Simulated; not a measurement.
# WO2, a database entry at a rescaled volume

```yaml
crystal:
  lattice:
    - [5.62504, 0.00000, 0.00000]
    - [0.00000, 4.94088, 0.00000]
    - [-2.91500, 0.00000, 4.91371]
  atoms:
    - { symbol: W, position: [0.23090, 0.99120, 0.01470] }
    - { symbol: W, position: [0.76910, 0.49120, 0.48530] }
    - { symbol: W, position: [0.76910, 0.00880, 0.98530] }
    - { symbol: W, position: [0.23090, 0.50880, 0.51470] }
    - { symbol: O, position: [0.11380, 0.22120, 0.23450] }
    - { symbol: O, position: [0.88620, 0.72120, 0.26550] }
    - { symbol: O, position: [0.88620, 0.77880, 0.76550] }
    - { symbol: O, position: [0.11380, 0.27880, 0.73450] }
    - { symbol: O, position: [0.39010, 0.69810, 0.29850] }
    - { symbol: O, position: [0.60990, 0.19810, 0.20150] }
    - { symbol: O, position: [0.60990, 0.30190, 0.70150] }
    - { symbol: O, position: [0.39010, 0.80190, 0.79850] }
```

Method: r2SCAN, no spin polarisation; PAW, plane waves to 500 eV, 5×5×5 Γ-centred mesh, fermi-dirac occupations (width 0.1 eV), atoms fixed.

Stress: The pressure is -8.2 GPa (compression positive), so with the atoms held at these fractions the cell would first shrink; the forces are large, so a full relaxation may end otherwise. The principal stresses -10.8, -6.9, -6.9 GPa differ, so its shape would change too.
Electronic structure: It is a metal, with about 1.7 states/eV a cell as the mean within 0.25 eV of the Fermi level, mostly W d (80 %) and O p (18 %).
Formation energy: -2.08 eV an atom against the elements' usual phases (free molecules for gases, crystals otherwise, with no correction for O₂ or N₂), so it is bound against them; other compounds may still compete. Relaxing would lower it.
Charges: Bader charges in e: W +2.38, O -1.22 to -1.16. In the mean W gives up most and O takes most.

Origin: a database entry at a rescaled volume.

The run behind this (12 atoms in its input) took 4.2 min of wall time on one thread (processor not recorded). The program was a development build.
